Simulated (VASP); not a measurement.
# ScHO2 (P1) in VASP: equation of state

How stiff is ScHO2 in PBE, and what volume does it want? The cell is scaled to several volumes.

Program: VASP 6.6.1. These are calculated values, not measurements. Logs are shortened: lines on timing, memory, paths and dates and some standing lists are left out, and cuts for length are marked.

### 1 Starting point

The typed cell holds 8 atoms: a = 3.402 Å, b = 3.858 Å, c = 7.172 Å, α = 85.98°, β = 81.63°, γ = 81.01°.

The cell comes from a database or a generator and needn't be the stable form of this composition.

### 2 Equation of state, PBE, 10.79 Å³/atom (volume scaled by 0.94)

Contents of INCAR:

```
SYSTEM = ScHO2
PREC = Accurate ; ENCUT = 520
EDIFF = 1E-7 ; ISMEAR = -1
SIGMA = 0.05 ; LREAL = .FALSE.
LASPH = .TRUE. ; NELM = 80
ALGO = Normal ; ISIF = 2
LWAVE = .FALSE. ; LCHARG = .FALSE.
GGA = PE ; NBANDS = 34
```

Contents of KPOINTS:

```
Automatic mesh
0
G
  8 7 4
  0 0 0
```

Contents of POSCAR:

```
ScHO2
1.0
    3.3324618199      0.0000000000      0.0000000000
    0.5904514045      3.7325463376      0.0000000000
    1.0227907540      0.3364359103      6.9425099351
Sc O H
2 4 2
Direct
    0.4345550000      0.8068050000      0.3063680000
    0.5888210000      0.1878450000      0.6835640000
    0.9575560000      0.8478570000      0.1633240000
    0.0586020000      0.1593440000      0.8411560000
    0.7057740000      0.7049190000      0.5722970000
    0.2844590000      0.2920350000      0.4312430000
    0.0199170000      0.0308070000      0.9756270000
    0.0285710000      0.4724810000      0.4869340000
```

Potentials or basis: VASP PAW PBE potentials, release 64 (Sc_sv, O, H).

On the command line:

```console
$ cat potpaw_PBE.64/Sc_sv/POTCAR potpaw_PBE.64/O/POTCAR potpaw_PBE.64/H/POTCAR > POTCAR
$ mpirun -np 1 vasp_std > vasp.out
```

OUTCAR:

```text
SYSTEM = ScHO2
   PREC = Accurate
   ENCUT = 520
   EDIFF = 1E-7
   ISMEAR = -1
   LREAL = .FALSE.
   LASPH = .TRUE.
   NELM = 80
   ISIF = 2
   GGA = PE

 Found    114 irreducible k-points:

 Following reciprocal coordinates:
            Coordinates               Weight
  0.000000  0.000000  0.000000      1.000000
  0.125000  0.000000  0.000000      2.000000
  0.250000  0.000000  0.000000      2.000000
  0.375000  0.000000  0.000000      2.000000
  0.500000  0.000000  0.000000      1.000000
  0.000000  0.142857  0.000000      2.000000
   k-points           NKPTS =    114   k-points in BZ     NKDIM =    114   number of bands    NBANDS=     34
   number of dos      NEDOS =    301   number of ions     NIONS =      8
   total plane-waves  NPLWV =  42336
   dimension x,y,z NGX =    28 NGY =   28 NGZ =   54
   dimension x,y,z NGXF=    56 NGYF=   56 NGZF=  108
   ions per type =               2   4   2
   NGX,Y,Z   is equivalent  to a cutoff of  13.97, 12.32, 12.78 a.u.
   NGXF,Y,Z  is equivalent  to a cutoff of  27.94, 24.64, 25.56 a.u.
 SYSTEM =  ScHO2
   PREC   = accura    normal or accurate (medium, high low for compatibility)
   ISTART =      0    job   : 0-new  1-cont  2-samecut
   ICHARG =      2    charge: 1-file 2-atom 10-const
   ISPIN  =      1    spin polarized calculation?
   LNONCOLLINEAR =      F non collinear calculations
   LSORBIT =      F    spin-orbit coupling
   LASPH  =      T    aspherical Exc in radial PAW
   ENCUT  =  520.0 eV  38.22 Ry    6.18 a.u.   6.20  7.03 13.06*2*pi/ulx,y,z
   NELM   =     80;   NELMIN=  2; NELMDL= -5     # of ELM steps
   EDIFF  = 0.1E-06   stopping-criterion for ELM
   LREAL  =      F    real-space projection
   EDIFFG = 0.1E-05   stopping-criterion for IOM
   NSW    =      0    number of steps for IOM
   IBRION =     -1    ionic relax: 0-MD 1-quasi-New 2-CG
   NFREE  =      0    steps in history (QN), initial steepest desc. (CG)
   ISIF   =      2    stress and relaxation
   ISYM   =      2    0-nonsym 1-usesym 2-fastsym
   POTIM  = 0.5000    time-step for ionic-motion
   TEBEG  =    0.0;   TEEND  =   0.0 temperature during run
   PSTRESS=    0.0 pullay stress
   NELECT =      48.0000    total number of electrons
   NUPDOWN=      -1.0000    fix difference up-down
   EMIN   =  10.00;   EMAX   =-10.00  energy-range for DOS
   EFERMI =   0.00;   METHOD = LEGACY
   ISMEAR =    -1;   SIGMA  =   0.05  broadening in eV -4-tet -1-fermi 0-gaus
   EFERMI_NEDOS =   21; number of points for ismear=-14 and -15
   IALGO  =     38    algorithm
   IMIX   =      4    mixing-type and parameters
     AMIX     =   0.40;   BMIX     =  1.00
     AMIX_MAG =   1.60;   BMIX_MAG =  1.00
  volume/ion in A,a.u.               =      10.79        72.84
  Fermi-wavevector in a.u.,A,eV,Ry     =   1.346045  2.543656 24.651544  1.811837
  Thomas-Fermi vector in A             =   2.473909
   LORBIT       =      0    0 simple, 1 ext, 2 COOP (PROOUT), +10 PAW based schemes
   GGA     = PE    functional components
   LHFCALC =     F    Hartree Fock is set to
   AEXX    =    0.0000 exact exchange contribution
   IVDW    =     0    specifies the selected vdW correction
   LEPSILON=     F    determine dielectric tensor
   LRPA    =     F    only Hartree local field effects (RPA)
 non-spin polarized calculation
  energy-cutoff  :      520.00
  volume of cell :       86.35
 maximum number of plane-waves:      2342
 NGX is ok and might be reduce to    28
   NGX = 13   NGY = 15   NGZ = 27

 number of electron      48.0000001 magnetization

 Free energy of the ion-electron system (eV)
  ---------------------------------------------------
  ext. energy  EPLUGINS =         0.00000000
  ---------------------------------------------------
  free energy    TOTEN  =       -58.18699863 eV

  energy without entropy =      -58.18699863  energy(sigma->0) =      -58.18699863

 E-fermi :   2.0887     XC(G=0):  -9.7073

 val. band max:        0.8358526518   @ k =   0.5000   0.4286   0.0000
 cond. band min:       5.5212381332   @ k =  -0.3750   0.4286   0.2500
 fundamental gap:      4.6853854814
 Fermi energy:         2.0886555361

 k-point     1 :       0.0000    0.0000    0.0000
  band No.  band energies     occupation
      1     -46.3176      2.00000
      2     -45.8554      2.00000
      3     -25.2284      2.00000
      4     -24.9608      2.00000
      5     -24.9284      2.00000
      6     -24.6817      2.00000
[... 26 lines left out ...]
     33       8.2812      0.00000
     34       8.5846      0.00000

 k-point     2 :       0.1250    0.0000    0.0000
  band No.  band energies     occupation
      1     -46.3142      2.00000
      2     -45.8518      2.00000
      3     -25.2159      2.00000
      4     -25.0084      2.00000
      5     -24.9359      2.00000
      6     -24.6829      2.00000
[... 26 lines left out ...]
     33       8.2148      0.00000
     34       8.5493      0.00000

 k-point     3 :       0.2500    0.0000    0.0000
  band No.  band energies     occupation
      1     -46.3060      2.00000
      2     -45.8431      2.00000
      3     -25.2152      2.00000
      4     -25.1100      2.00000
      5     -24.9309      2.00000
      6     -24.7288      2.00000
[... 26 lines left out ...]
     33       8.1190      0.00000
     34       8.6799      0.00000

 k-point     4 :       0.3750    0.0000    0.0000
  band No.  band energies     occupation
      1     -46.2978      2.00000
      2     -45.8344      2.00000
      3     -25.3135      2.00000
      4     -25.1085      2.00000
      5     -24.9252      2.00000
      6     -24.8357      2.00000
[... 26 lines left out ...]
     33       8.0607      0.00000
     34       8.7449      0.00000

 k-point     5 :       0.5000    0.0000    0.0000
  band No.  band energies     occupation
      1     -46.2944      2.00000
      2     -45.8307      2.00000
      3     -25.3644      2.00000
      4     -25.0970      2.00000
      5     -24.9261      2.00000
      6     -24.8824      2.00000
[... 26 lines left out ...]
     33       8.0860      0.00000
     34       8.7205      0.00000

 k-point     6 :       0.0000    0.1429    0.0000
  band No.  band energies     occupation
      1     -46.3164      2.00000
      2     -45.8544      2.00000
      3     -25.2258      2.00000
      4     -24.9853      2.00000
      5     -24.9431      2.00000
      6     -24.6807      2.00000
[... 26 lines left out ...]
     33       8.2538      0.00000
     34       8.7675      0.00000

 [... further k-points ...]
[... 5 lines left out ...]
  --------------------------------------------------------------------------------------
  -------------------------------------------------------------------------------------
  Total        6.2156987      4.7060657      5.6526983     -0.1924476     -0.2573749     -0.1473995
  in kB      115.3223904     87.3135550    104.8768155     -3.5705594     -4.7751809     -2.7347638
  external PRESSURE =     102.5042536 kB  Pullay stress =       0.0000000 kB

 VOLUME and BASIS-vectors are now :
 -----------------------------------------------------------------------------
  energy-cutoff  :      520.00
  volume of cell :       86.35
      direct lattice vectors                 reciprocal lattice vectors
     3.332461820  0.000000000  0.000000000     0.300078457 -0.047469403 -0.041908051
     0.590451404  3.732546338  0.000000000     0.000000000  0.267913620 -0.012983167
     1.022790754  0.336435910  6.942509935     0.000000000  0.000000000  0.144040125

 POSITION                                       TOTAL-FORCE (eV/Angst)
 -----------------------------------------------------------------------------------
      2.23787      3.11451      2.12696        -0.120256     -0.147882      0.053457
      2.77228      0.93112      4.74565         0.119787      0.140436      0.078841
      3.85868      3.21961      1.13388         0.145161      0.031314     -0.512573
      1.14970      0.87775      5.83973        -0.032325      0.318509     -0.179523
      3.35353      2.82368      3.97318         0.065935      0.005385      0.147529
      1.56145      1.23512      2.99391         0.167091     -0.328128     -0.339498
      1.08242      0.44322      6.77330        -0.053256     -0.302248      0.642112
      0.87222      1.92738      3.38054        -0.292135      0.282614      0.109654
 -----------------------------------------------------------------------------------
    total drift:                                0.000038     -0.000262      0.001197

  FREE ENERGIE OF THE ION-ELECTRON SYSTEM (eV)
  ---------------------------------------------------
  free  energy   TOTEN  =       -58.1869986299 eV

  energy  without entropy=      -58.1869986299  energy(sigma->0) =      -58.18699863
```

Wall time 4.3 min (1 thread of Intel Xeon Platinum 8488C (Sapphire Rapids), shared host); peak memory 0.39 GiB.

Results:

```yaml
Free_energy: -58.1870 eV
Pressure: 10.3 GPa
Largest_force: 0.712 eV/Å
Band_gap_on_the_k_mesh: 4.69 eV, indirect (least direct gap 4.73 eV)
```

Caveat: an odd mesh through Γ misses points on the zone boundary, where band edges often lie.

### 3 Equation of state, PBE, 11.02 Å³/atom (volume scaled by 0.96)

Contents of INCAR:

```
SYSTEM = ScHO2
PREC = Accurate
ENCUT = 520
EDIFF = 1E-7
ISMEAR = -1
SIGMA = 0.05
LREAL = .FALSE.
LASPH = .TRUE.
NELM = 100
ALGO = Normal
ISIF = 2
LWAVE = .FALSE.
LCHARG = .FALSE.
GGA = PE
NBANDS = 34
```

KPOINTS is that of step 2.

POSCAR: that of step 2 with these lines changed.

```diff
@@ -2,5 +2,5 @@
 1.0
-    3.3324618199      0.0000000000      0.0000000000
-    0.5904514045      3.7325463376      0.0000000000
-    1.0227907540      0.3364359103      6.9425099351
+    3.3559306341      0.0000000000      0.0000000000
+    0.5946096500      3.7588327413      0.0000000000
+    1.0299937431      0.3388052553      6.9914024610
 Sc O H
```

Potentials or basis: VASP PAW PBE potentials, release 64 (Sc_sv, O, H).

On the command line:

```console
$ cat potpaw_PBE.64/Sc_sv/POTCAR potpaw_PBE.64/O/POTCAR potpaw_PBE.64/H/POTCAR > POTCAR
$ mpirun -np 1 vasp_std > vasp.out
```

Run time: 4.5 min. Hardware: 1 thread of Intel Xeon Platinum 8488C (Sapphire Rapids), shared host; peak memory 0.39 GiB.

Results (log left out):

- Free energy: -58.2872 eV
- Pressure: 6.8 GPa
- Largest force: 0.514 eV/Å
- Band gap on the k mesh: 4.62 eV, indirect (least direct gap 4.66 eV)

Caveat: an odd mesh through Γ misses points on the zone boundary, where band edges often lie.

### 4 Equation of state, PBE, 11.25 Å³/atom (volume scaled by 0.98)

INCAR: that of step 3 with these lines changed.

```diff
@@ -8,3 +8,3 @@
 LASPH = .TRUE.
-NELM = 100
+NELM = 60
 ALGO = Normal
```

KPOINTS is that of step 3.

POSCAR: that of step 3 with these lines changed.

```diff
@@ -2,5 +2,5 @@
 1.0
-    3.3559306341      0.0000000000      0.0000000000
-    0.5946096500      3.7588327413      0.0000000000
-    1.0299937431      0.3388052553      6.9914024610
+    3.3790757147      0.0000000000      0.0000000000
+    0.5987105358      3.7847565449      0.0000000000
+    1.0370973727      0.3411419171      7.0396205534
 Sc O H
```

On the command line:

```console
$ cat potpaw_PBE.64/Sc_sv/POTCAR potpaw_PBE.64/O/POTCAR potpaw_PBE.64/H/POTCAR > POTCAR
$ mpirun -np 1 vasp_std > vasp.out
```

Run time: 4.5 min. Hardware: 1 thread of Intel Xeon Platinum 8488C (Sapphire Rapids), shared host; peak memory 0.39 GiB.

Results (log left out):

```
Free energy            : -58.3493 eV
Pressure               : 3.6 GPa
Largest force          : 0.327 eV/Å
Band gap on the k mesh : 4.55 eV, indirect (least direct gap 4.59 eV)
```

Caveat: an odd mesh through Γ misses points on the zone boundary, where band edges often lie.

### 5 Equation of state, PBE, 11.71 Å³/atom (volume scaled by 1.02)

INCAR: that of step 4 with these lines changed.

```diff
@@ -8,3 +8,3 @@
 LASPH = .TRUE.
-NELM = 60
+NELM = 80
 ALGO = Normal
```

Contents of KPOINTS:

```
regular mesh
0
G
  8 7 4
  0 0 0
```

POSCAR: that of step 4 with these lines changed.

```diff
@@ -2,5 +2,5 @@
 1.0
-    3.3790757147      0.0000000000      0.0000000000
-    0.5987105358      3.7847565449      0.0000000000
-    1.0370973727      0.3411419171      7.0396205534
+    3.4244378486      0.0000000000      0.0000000000
+    0.6067478779      3.8355647089      0.0000000000
+    1.0510198042      0.3457215497      7.1341233811
 Sc O H
```

On the command line:

```console
$ cat potpaw_PBE.64/Sc_sv/POTCAR potpaw_PBE.64/O/POTCAR potpaw_PBE.64/H/POTCAR > POTCAR
$ mpirun -np 1 vasp_std > vasp.out
```

Wall time 4.5 min (1 thread of Intel Xeon Platinum 8488C (Sapphire Rapids), shared host); peak memory 0.41 GiB.

The run converged. Its results:

- Free energy: -58.3735 eV
- Pressure: -1.8 GPa
- Largest force: 0.183 eV/Å
- Band gap on the k mesh: 4.41 eV, indirect (least direct gap 4.45 eV)

Caveat: an odd mesh through Γ misses points on the zone boundary, where band edges often lie.

### 6 Equation of state, PBE, 11.94 Å³/atom (volume scaled by 1.04)

Contents of INCAR:

```
SYSTEM = ScHO2
PREC = Accurate ; ENCUT = 520
EDIFF = 1E-7 ; ISMEAR = -1
SIGMA = 0.05 ; LREAL = .FALSE.
LASPH = .TRUE. ; NELM = 80
ALGO = Normal ; ISIF = 2
LWAVE = .FALSE. ; LCHARG = .FALSE.
GGA = PE ; NBANDS = 34
```

Contents of KPOINTS:

```
Automatic mesh
0
G
  8 7 4
  0 0 0
```

POSCAR: that of step 5 with these lines changed.

```diff
@@ -2,5 +2,5 @@
 1.0
-    3.4244378486      0.0000000000      0.0000000000
-    0.6067478779      3.8355647089      0.0000000000
-    1.0510198042      0.3457215497      7.1341233811
+    3.4466750811      0.0000000000      0.0000000000
+    0.6106879096      3.8604716712      0.0000000000
+    1.0578447993      0.3479665578      7.1804501557
 Sc O H
```

Potentials or basis: VASP PAW PBE potentials, release 64 (Sc_sv, O, H).

On the command line:

```console
$ cat potpaw_PBE.64/Sc_sv/POTCAR potpaw_PBE.64/O/POTCAR potpaw_PBE.64/H/POTCAR > POTCAR
$ mpirun -np 1 vasp_std > vasp.out
```

Run time: 4.6 min. Hardware: 1 thread of Intel Xeon Platinum 8488C (Sapphire Rapids), shared host; peak memory 0.41 GiB.

The run converged. Its results:

- Free energy: -58.3418 eV
- Pressure: -4.1 GPa
- Largest force: 0.314 eV/Å
- Band gap on the k mesh: 4.34 eV, indirect (least direct gap 4.38 eV)

Caveat: an odd mesh through Γ misses points on the zone boundary, where band edges often lie.

(Part 1 of 2 ends here.)
